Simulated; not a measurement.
The system is ZnCu2SnSe4.

```
Sn Se Zn Cu
1.0
    -2.84410    2.84410    5.66890
     2.84410   -2.84410    5.66890
     2.84410    2.84410   -5.66890
Sn Se Zn Cu
1 4 1 2
Direct
  0.50000 0.50000 0.00000
  0.88730 0.36990 0.00000
  0.11270 0.11270 0.48260
  0.36990 0.88730 0.00000
  0.63010 0.63010 0.51740
  0.00000 0.00000 0.00000
  0.25000 0.75000 0.50000
  0.75000 0.25000 0.50000
```

| Property | Result |
| --- | --- |
| Program | unnamed code |
| Task | relaxation of cell and atoms |
| Functional | PBEsol |
| Potentials or basis | built-in PAW |
| Cutoff | 420 eV (not typed: the program's choice for these potentials) |
| k mesh | 7 × 7 × 7 |
| Occupations | fermi-dirac, width 0.05 eV |
| Spin | no spin polarisation |

At the start: volume 22.93 Å³/atom.

Question: How do energy, volume and symmetry change on relaxing?

Answer: It ends after 5 steps and the volume is 22.64 Å³/atom (-1.3 %); space group I-42m (No. 121, to 0.05 Å).

Step by step:
```
step  energy change (eV)  largest force (eV/Å)  volume (Å³)
   1              0.0000                0.8490       183.42
   2             -0.1398                0.1201       183.65
   3             -0.1513                0.0168       181.05
   4             -0.1517                0.0043       181.12
   5             -0.1510                0.0043       181.12
```

Final structure:
```
CELL_PARAMETERS angstrom
-2.82868 2.82868 5.65894
2.82868 -2.82868 5.65894
2.82868 2.82868 -5.65894
ATOMIC_POSITIONS crystal
Sn 0.50000 0.50000 0.00000
Se 0.89665 0.37554 0.00000
Se 0.10335 0.10335 0.47890
Se 0.37554 0.89665 0.00000
Se 0.62446 0.62446 0.52110
Zn 0.00000 0.00000 0.00000
Cu 0.25000 0.75000 0.50000
Cu 0.75000 0.25000 0.50000
```

Caveat: the plane-wave basis is chosen anew once the cell has moved, so the energies of steps on either side of that aren't comparable; the run has no spin polarisation; the PAW data sets come from PBE, with cores solved anew for the run's functional, which leaves a small shift of forces and pressure.

Cost: the PBEsol cell relaxation behind this (8 atoms in its input) took 1.8 min of wall time on 4 threads of Arm Neoverse V1, with a peak memory of 0.95 GiB. Command: `dft run input.yaml --threads 4 --pin off --max-ram 11264MiB --backend cpu --events-out ev --progress --plain --runs-dir out`. The host was shared with other jobs. The program was a development build.
